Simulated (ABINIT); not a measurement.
# CsH (Fm-3m) in ABINIT: notebook, part 2 of 3

ABINIT 10.8.3 (patched build).

## Step 4: Phonons and Raman activities, LDA

run.abi reads:

```
# Datasets
ndtset 5

# Pseudopotentials
pp_dirpath "./"
pseudos "Cs.upf, H.upf"

# Structure
acell 3*1.0
rprim
     0.0000000000     6.0244468853     6.0244468853
     6.0244468853     0.0000000000     6.0244468853
     6.0244468853     6.0244468853     0.0000000000
ntypat 2
znucl 55 1
natom 2
typat 1 2
xred
            0.0            0.0            0.0
            1/2            1/2            1/2

# Plane-wave basis
ecut 28.0

# k points
ngkpt 4 4 4
nshiftk 4
shiftk
     0.5000000000     0.5000000000     0.5000000000
     0.5000000000     0.0000000000     0.0000000000
     0.0000000000     0.5000000000     0.0000000000
     0.0000000000     0.0000000000     0.5000000000

# Exchange and correlation
ixc 7

# Bands and occupations
nband 5
occopt 1

# SCF cycle
nstep 80
diemac 6.0

# Output
prteig 0
prtebands 0

# Dataset 1: ground state
kptopt1 1
tolvrs1 1.0e-14
prtden1 1

# Dataset 2: wave functions on half the zone
kptopt2 2
iscf2 -2
getden2 1
getwfk2 1
tolwfr2 1.0e-20

# Dataset 3: derivatives by k
kptopt3 2
iscf3 -3
getwfk3 2
rfelfd3 2
rfdir3 1 1 1
tolwfr3 1.0e-20
nqpt3 1
qpt3 0.0 0.0 0.0

# Dataset 4: first-order response to field and displacements
kptopt4 2
getwfk4 2
getddk4 3
rfelfd4 3
rfphon4 1
rfatpol4 1 2
rfdir4 1 1 1
prtden4 1
prepanl4 1
tolvrs4 1.0e-11
nqpt4 1
qpt4 0.0 0.0 0.0

# Dataset 5: third-order energies
optdriver5 5
kptopt5 2
getden5 1
get1den5 4
getwfk5 2
get1wf5 4
d3e_pert1_elfd5 1
d3e_pert1_phon5 1
d3e_pert1_atpol5 1 2
d3e_pert1_dir5 1 1 1
d3e_pert2_elfd5 1
d3e_pert2_dir5 1 1 1
d3e_pert3_elfd5 1
d3e_pert3_dir5 1 1 1
```

mrgddb.in reads:

```
merged_DDB
CsH
2
runo_DS4_DDB
runo_DS5_DDB
```

anaddb.abi reads:

```
ddb_filepath "merged_DDB"
output_file "anaddb.abo"
outdata_prefix "ana"
asr 1
chneut 1
dieflag 1
nlflag 1
alphon 1
ramansr 1
prtmbm 0
nfreq 1
frmin 0.0
frmax 0.0
nph1l 1
qph1l 0.0 0.0 0.0 1.0
nph2l 1
qph2l 0.0 0.0 1.0 0.0
```

Potentials or basis: PseudoDojo NC SR LDA v0.4.1 standard.

On the command line:

```
abinit run.abi > log 2>&1
mrgddb < mrgddb.in > mrgddb.log 2>&1
anaddb anaddb.abi > anaddb.log 2>&1
```

run.abo:

```text
.Version 10.8.3 of ABINIT
 DATASET    1 : space group Fm -3 m (#225); Bravais cF (face-center cubic)
================================================================================
 Values of the parameters that define the memory need for DATASET  1.
     intxc =       0    ionmov =       0      iscf =       7    lmnmax =       8
     lnmax =       8     mgfft =      45  mpssoang =       4    mqgrid =    3001
     natom =       2  nloc_mem =       1    nspden =       1   nspinor =       1
    nsppol =       1      nsym =      48    n1xccc =    2501    ntypat =       2
    occopt =       1   xclevel =       1
       mpw =        3108          nfft =       91125          nkpt =          10
================================================================================
================================================================================
 DATASET    2 : space group Fm -3 m (#225); Bravais cF (face-center cubic)
================================================================================
 Values of the parameters that define the memory need for DATASET  2.
     intxc =       0    ionmov =       0      iscf =      -2    lmnmax =       8
     lnmax =       8     mgfft =      45  mpssoang =       4    mqgrid =    3001
     natom =       2  nloc_mem =       1    nspden =       1   nspinor =       1
    nsppol =       1      nsym =      48    n1xccc =    2501    ntypat =       2
    occopt =       1   xclevel =       1
       mpw =        3108          nfft =       91125          nkpt =         128
================================================================================
================================================================================
 DATASET    3 : space group Fm -3 m (#225); Bravais cF (face-center cubic)
================================================================================
 Values of the parameters that define the memory need for DATASET  3 (RF).
     intxc =       0      iscf =      -3    lmnmax =       8     lnmax =       8
     mgfft =      45  mpssoang =       4    mqgrid =    3001     natom =       2
  nloc_mem =       1    nspden =       1   nspinor =       1    nsppol =       1
      nsym =      48    n1xccc =    2501    ntypat =       2    occopt =       1
   xclevel =       1
      nfft =       91125          nkpt =         128
================================================================================
================================================================================
 DATASET    4 : space group Fm -3 m (#225); Bravais cF (face-center cubic)
================================================================================
 Values of the parameters that define the memory need for DATASET  4 (RF).
     intxc =       0      iscf =       7    lmnmax =       8     lnmax =       8
     mgfft =      45  mpssoang =       4    mqgrid =    3001     natom =       2
  nloc_mem =       1    nspden =       1   nspinor =       1    nsppol =       1
      nsym =      48    n1xccc =    2501    ntypat =       2    occopt =       1
   xclevel =       1
      nfft =       91125          nkpt =         128
================================================================================
================================================================================
 DATASET    5 : space group Fm -3 m (#225); Bravais cF (face-center cubic)
================================================================================
 Values of the parameters that define the memory need for DATASET  5.
     intxc =       0    ionmov =       0      iscf =       7    lmnmax =       8
     lnmax =       8     mgfft =      45  mpssoang =       4    mqgrid =    3001
     natom =       2  nloc_mem =       1    nspden =       1   nspinor =       1
    nsppol =       1      nsym =      48    n1xccc =    2501    ntypat =       2
    occopt =       1   xclevel =       1
       mpw =        3108          nfft =       91125          nkpt =         128
================================================================================
================================================================================
--------------------------------------------------------------------------------
[... 885 lines left out ...]
            number of first neighbours  :   6
            weight :     1161.4067288
 --- Third order energy calculation completed ---
 Matrix of third-order derivatives (reduced coordinates)
 before computing the permutations of the perturbations
     j1       j2       j3              matrix element
  dir pert dir pert dir pert           real part           imaginary part
   1    1   1    4   1    4          0.0000000000          0.0000000000
   1    1   1    4   2    4          0.0000000000          0.0000000000
   1    1   1    4   3    4          0.0000000000          0.0000000000
   1    1   2    4   1    4          0.0000000000          0.0000000000
   1    1   2    4   2    4          0.0000000000          0.0000000000
   1    1   2    4   3    4          0.0000000000          0.0000000000
[... 181 lines left out ...]
   3    4   3    4   2    4          0.0000000000          0.0000000000
   3    4   3    4   3    4          0.0000000000          0.0000000000
  Non-linear optical susceptibility tensor d (pm/V)
  in cartesian coordinates
   i1dir  i2dir  i3dir             d
      1      1      1         -0.000000000
      1      1      2         -0.000000000
      1      1      3         -0.000000000
      1      2      1         -0.000000000
      1      2      2         -0.000000000
      1      2      3         -0.000000000
[... 19 lines left out ...]
      3      3      2         -0.000000000
      3      3      3         -0.000000000
  First-order change in the electronic dielectric
  susceptibility tensor (Bohr^-1)
  induced by an atomic displacement
   atom  displacement
    1          1       -0.000000000       -0.000000000       -0.000000000
                       -0.000000000       -0.000000000       -0.000000000
                       -0.000000000       -0.000000000       -0.000000000
    1          2       -0.000000000       -0.000000000       -0.000000000
                       -0.000000000       -0.000000000       -0.000000000
                       -0.000000000       -0.000000000       -0.000000000
    1          3       -0.000000000       -0.000000000       -0.000000000
                       -0.000000000       -0.000000000       -0.000000000
                       -0.000000000       -0.000000000       -0.000000000
    2          1       -0.000000000       -0.000000000       -0.000000000
                       -0.000000000       -0.000000000       -0.000000000
                       -0.000000000       -0.000000000       -0.000000000
    2          2       -0.000000000       -0.000000000       -0.000000000
                       -0.000000000       -0.000000000       -0.000000000
                       -0.000000000       -0.000000000       -0.000000000
    2          3       -0.000000000       -0.000000000       -0.000000000
                       -0.000000000       -0.000000000       -0.000000000
                       -0.000000000       -0.000000000       -0.000000000
== END DATASET(S) ==============================================================
================================================================================
 -outvars: echo values of variables after computation  --------
            acell      1.0000000000E+00  1.0000000000E+00  1.0000000000E+00 Bohr
           etotal1    -2.4026873810E+01
           etotal3    -9.2726217732E+00
           etotal4    -6.3443212689E+01
           etotal5     0.0000000000E+00
            fcart1    -0.0000000000E+00 -0.0000000000E+00 -0.0000000000E+00
                      -0.0000000000E+00 -0.0000000000E+00 -0.0000000000E+00
            fcart4     0.0000000000E+00  0.0000000000E+00  0.0000000000E+00
                       0.0000000000E+00  0.0000000000E+00  0.0000000000E+00
            fcart5     0.0000000000E+00  0.0000000000E+00  0.0000000000E+00
                       0.0000000000E+00  0.0000000000E+00  0.0000000000E+00
            rprim      0.0000000000E+00  6.0244468853E+00  6.0244468853E+00
                       6.0244468853E+00  0.0000000000E+00  6.0244468853E+00
                       6.0244468853E+00  6.0244468853E+00  0.0000000000E+00
           strten1     4.4611528471E-05  4.4611528471E-05  4.4611528471E-05
                       0.0000000000E+00  0.0000000000E+00  0.0000000000E+00
           strten4     0.0000000000E+00  0.0000000000E+00  0.0000000000E+00
                       0.0000000000E+00  0.0000000000E+00  0.0000000000E+00
           strten5     0.0000000000E+00  0.0000000000E+00  0.0000000000E+00
                       0.0000000000E+00  0.0000000000E+00  0.0000000000E+00
           xangst      0.0000000000E+00  0.0000000000E+00  0.0000000000E+00
                       3.1879999978E+00  3.1879999978E+00  3.1879999978E+00
             xred      0.0000000000E+00  0.0000000000E+00  0.0000000000E+00
                       5.0000000000E-01  5.0000000000E-01  5.0000000000E-01
 Calculation completed.
```

What came out:

| Quantity | Value |
| --- | --- |
| Free energy | -653.8045 eV |
| Pressure | -1.3 GPa |
| Electronic dielectric tensor (diagonal) | 3.23 |
| Highest phonon frequency at Γ, LO-TO splitting left out | 351 cm⁻¹ |
| Largest nonlinear optical coefficient d | 0.0 pm/V |
| Largest electro-optic coefficient r | 0.0 pm/V |
| Static dielectric tensor (diagonal) | 11.00 |

Phonon frequencies in cm⁻¹ (negative: imaginary):
```csv
q point,frequencies
"(0.000, 0.000, 0.000)",0 0 0 351 351 351
```

Electronic dielectric tensor:
```
3.23 0.00 0.00
0.00 3.23 0.00
0.00 0.00 3.23
```

Nonlinear optical coefficients d (pm/V; rows x, y, z; Voigt columns):
```
    0.0     0.0     0.0     0.0     0.0     0.0
    0.0     0.0     0.0     0.0     0.0     0.0
    0.0     0.0     0.0     0.0     0.0     0.0
```

Electro-optic coefficients r (pm/V; Voigt rows; columns x, y, z):
```
    0.0     0.0     0.0
    0.0     0.0     0.0
    0.0     0.0     0.0
    0.0     0.0     0.0
    0.0     0.0     0.0
    0.0     0.0     0.0
```

Static dielectric tensor, electrons and zone-centre modes:
```
11.00  0.00  0.00
 0.00 11.00  0.00
 0.00  0.00 11.00
```

The run has no spin-orbit coupling, so splittings on Cs are missing.

## Step 5: Dielectric tensor, LDA

run.abi reads:

```
# Datasets
ndtset 3

# Pseudopotentials
pp_dirpath "./"
pseudos "Cs.upf, H.upf"

# Structure
acell 3*1.0 Angstrom
rprim
     0.0000000000     3.1880000000     3.1880000000
     3.1880000000     0.0000000000     3.1880000000
     3.1880000000     3.1880000000     0.0000000000
ntypat 2
znucl 55 1
natom 2
typat 1 2
xred
            0.0            0.0            0.0
            1/2            1/2            1/2

# Plane-wave basis
ecut 28.0

# k points
ngkpt 4 4 4
nshiftk 4
shiftk
     0.5000000000     0.5000000000     0.5000000000
     0.5000000000     0.0000000000     0.0000000000
     0.0000000000     0.5000000000     0.0000000000
     0.0000000000     0.0000000000     0.5000000000

# Exchange and correlation
ixc 7

# Bands and occupations
nband 5
occopt 1

# SCF cycle
nstep 80
diemac 6.0

# Output
prteig 0
prtebands 0
prtwf 0
prtden 0
prtpot 0

# Dataset 1: ground state
kptopt1 1
tolvrs1 1.0e-15
prtwf1 1

# Dataset 2: derivatives of the wave functions by k
iscf2 -3
rfelfd2 2
rfdir2 1 1 1
getwfk2 1
kptopt2 2
nqpt2 1
qpt2 0.0 0.0 0.0
tolwfr2 1.0e-18
prtwf2 1

# Dataset 3: response at q = 0 to electric field
rfelfd3 3
rfdir3 1 1 1
getwfk3 1
getddk3 2
kptopt3 2
nqpt3 1
qpt3 0.0 0.0 0.0
tolvrs3 1.0e-8
```

mrgddb.in reads:

```
merged_DDB
CsH
2
runo_DS1_DDB
runo_DS3_DDB
```

anaddb.abi reads:

```
ddb_filepath "merged_DDB"
output_file "anaddb.abo"
outdata_prefix "ana"
asr 2
chneut 1
dipdip 1
dieflag 2
enunit 0
```

Potentials or basis: PseudoDojo NC SR LDA v0.4.1 standard.

On the command line:

```
abinit run.abi > log 2>&1
mrgddb < mrgddb.in > mrgddb.log 2>&1
anaddb anaddb.abi > anaddb.log 2>&1
```

run.abo:

```text
.Version 10.8.3 of ABINIT
 DATASET    1 : space group Fm -3 m (#225); Bravais cF (face-center cubic)
================================================================================
 Values of the parameters that define the memory need for DATASET  1.
     intxc =       0    ionmov =       0      iscf =       7    lmnmax =       8
     lnmax =       8     mgfft =      45  mpssoang =       4    mqgrid =    3001
     natom =       2  nloc_mem =       1    nspden =       1   nspinor =       1
    nsppol =       1      nsym =      48    n1xccc =    2501    ntypat =       2
    occopt =       1   xclevel =       1
       mpw =        3108          nfft =       91125          nkpt =          10
================================================================================
================================================================================

 DATASET    2 : space group Fm -3 m (#225); Bravais cF (face-center cubic)
================================================================================
 Values of the parameters that define the memory need for DATASET  2 (RF).
[... 626 lines left out ...]

 -outvars: echo values of variables after computation  --------
            acell      1.8897261259E+00  1.8897261259E+00  1.8897261259E+00 Bohr
           etotal1    -2.4026873810E+01
           etotal2    -9.2726217605E+00
           etotal3    -6.3443212847E+01
            fcart1    -0.0000000000E+00 -0.0000000000E+00 -0.0000000000E+00
                      -0.0000000000E+00 -0.0000000000E+00 -0.0000000000E+00
            fcart3     0.0000000000E+00  0.0000000000E+00  0.0000000000E+00
                       0.0000000000E+00  0.0000000000E+00  0.0000000000E+00
            rprim      0.0000000000E+00  3.1880000000E+00  3.1880000000E+00
                       3.1880000000E+00  0.0000000000E+00  3.1880000000E+00
                       3.1880000000E+00  3.1880000000E+00  0.0000000000E+00
           strten1     4.4611528419E-05  4.4611528419E-05  4.4611528419E-05
                       0.0000000000E+00  0.0000000000E+00  0.0000000000E+00
           strten3     0.0000000000E+00  0.0000000000E+00  0.0000000000E+00
                       0.0000000000E+00  0.0000000000E+00  0.0000000000E+00
           xangst      0.0000000000E+00  0.0000000000E+00  0.0000000000E+00
                       3.1880000000E+00  3.1880000000E+00  3.1880000000E+00
             xred      0.0000000000E+00  0.0000000000E+00  0.0000000000E+00
                       5.0000000000E-01  5.0000000000E-01  5.0000000000E-01
 Calculation completed.
```

anaddb.abo:

```text
.Version 10.8.3 of ANADDB
================================================================================

 -outvars_anaddb: echo values of input variables ----------------------

 Flags :
     dieflag         2
[... 47 lines left out ...]
         1         2    9.197540E-18    1.123216E+00   -9.590788E-18
         1         3   -9.197540E-18   -9.197540E-18    1.123216E+00
         2         1   -1.123216E+00   -9.197540E-18   -8.804293E-18
         2         2   -9.197540E-18   -1.123216E+00    9.590788E-18
         2         3    9.197540E-18    9.197540E-18   -1.123216E+00
 Now, the imaginary part of the dynamical matrix is zeroed

================================================================================

 anaddb : the run completed successfully.
```

What came out:

```yaml
Free_energy: -653.8045 eV
Pressure: -1.3 GPa
Electronic_dielectric_tensor_diagonal: 3.23
Born_charges_mean_of_the_diagonal: Cs +1.12; H -1.12 e
```

Electronic dielectric tensor:
```
3.23 0.00 0.00
0.00 3.23 0.00
0.00 0.00 3.23
```

Born effective charge tensors (e):
atom 1, Cs
```
1.12 0.00 0.00
0.00 1.12 0.00
0.00 0.00 1.12
```
atom 2, H
```
-1.12  0.00  0.00
 0.00 -1.12  0.00
 0.00  0.00 -1.12
```

(Part 2 of 3 ends here.)
